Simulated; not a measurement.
**LiScS2: an axial (c/a) deformation path**

An exercise on one series of results from a longer session: the logs are not shown, and one member is left open.

Program: an electronic-structure code. Level of theory: DFT LDA, scalar-relativistic, plane waves, PAW. These are calculated values, not measurements.

## Starting point

Symmetry: R-3m, No. 166, trigonal system. Conventional cell: a = 3.691 Å, b = 3.691 Å, c = 18.147 Å, α = 90.00°, β = 90.00°, γ = 120.00°. Li (site symmetry -3m) has 6 S at 2.64 Å as nearest neighbours. Sc (site symmetry -3m) is surrounded by 6 S at 2.58 Å. S (site symmetry 3m) has 3 Sc at 2.58 Å and 3 Li at 2.64 Å as nearest neighbours.

Structure file:

```cif
data_structure
_symmetry_space_group_name_H-M 'R-3m:H'
_symmetry_Int_Tables_number 166
_cell_length_a 3.6909
_cell_length_b 3.6909
_cell_length_c 18.1467
_cell_angle_alpha 90.000
_cell_angle_beta 90.000
_cell_angle_gamma 120.000
_cell_volume 214.09
loop_
_atom_site_label
_atom_site_type_symbol
_atom_site_symmetry_multiplicity
_atom_site_Wyckoff_symbol
_atom_site_fract_x
_atom_site_fract_y
_atom_site_fract_z
_atom_site_occupancy
Li1 Li 3 a 0.00000 0.00000 0.00000 1
Sc1 Sc 3 b 0.66667 0.33333 0.83333 1
S1 S 6 c 0.00000 0.00000 0.75278 1
```

It goes back to an entry of the Materials Project, which need not be the stable form.

No relaxation comes first: the listed cell is the starting point.

Set-up of the first run:

At fixed volume and fractional coordinates, lengths along (0.000, 0.000, 1.000) are scaled against those across it; ρ is that ratio over its starting value.

Contents of input.yaml:

```yaml
crystal:
  lattice:
    - [1.948173007, 1.12477821, 5.427768744]
    - [-1.948173007, 1.12477821, 5.427768744]
    - [0.0, -2.2495564201, 5.427768744]
  atoms:
    - { symbol: Li, position: [0.0, 0.0, 0.0] }
    - { symbol: Sc, position: [0.5, 0.5, 0.5] }
    - { symbol: S, position: [0.75277692, 0.75277692, 0.75277692] }
    - { symbol: S, position: [0.24722308, 0.24722308, 0.24722308] }
basis:
  ecutwfc: 420
kpoints:
  mp_grid: { grid: [9, 9, 9] }
hamiltonian:
  xc: lda
scf:
  occupations: { method: gaussian, width: 0.05 }
output:
  forces: true
  stress: true
  eigenvalues: true
```

Steps of the session up to this table: Point ρ = 0.850; At ρ = 1.200; At ρ = 0.920; At ρ = 1.100; At ρ = 0.960; ρ = 1.050; Point ρ = 0.800; ρ = 1.300.

One of the session's tables, all rows but one given; the rest of the session is left out.

Collected from the runs (energy zero: the undisturbed cell):

| ρ | ΔE (meV/atom) | pressure (GPa) | gap on the mesh (eV) |
| --- | --- | --- | --- |
| 0.800 | 137.2 | -6.0 | 0.82 |
| 0.850 | ? | ? | ? |
| 0.920 | 24.0 | -5.1 | 1.15 |
| 0.960 | 6.8 | -4.9 | 1.28 |
| 1.000 | 0.0 | -4.7 | 1.36 |
| 1.050 | 5.7 | -4.5 | 1.17 |
| 1.100 | 26.8 | -4.4 | 0.96 |
| 1.200 | 112.3 | -4.2 | 0.48 |
| 1.300 | 251.1 | -4.3 | 0.00 |

Q: Estimate the row for ρ = 0.850 from the others.

Worked estimate for «ΔE (meV/atom)». A straight line through the neighbours (0.800, 137.2) and (0.920, 24.0) gives 137.2 + (24.0 − 137.2) × (0.850 − 0.800) / (0.920 − 0.800) = 90.0; a parabola fitted to 3 rows on both sides gives 78.8.

The run gave: ΔE (meV/atom): 79.2; pressure (GPa): -5.6; gap on the mesh (eV): 0.93. In «ΔE (meV/atom)» the line misses by +10.8 and the parabola by -0.4.

Where the gap reads zero, the mesh chosen for the insulator is on the coarse side.

Time and hardware: 8 of the runs behind this (LDA single point; inputs of 4 atoms) took 4.5 to 6.2 s of wall time each (median 4.8 s), on one thread (processor not recorded). The program was a development build.
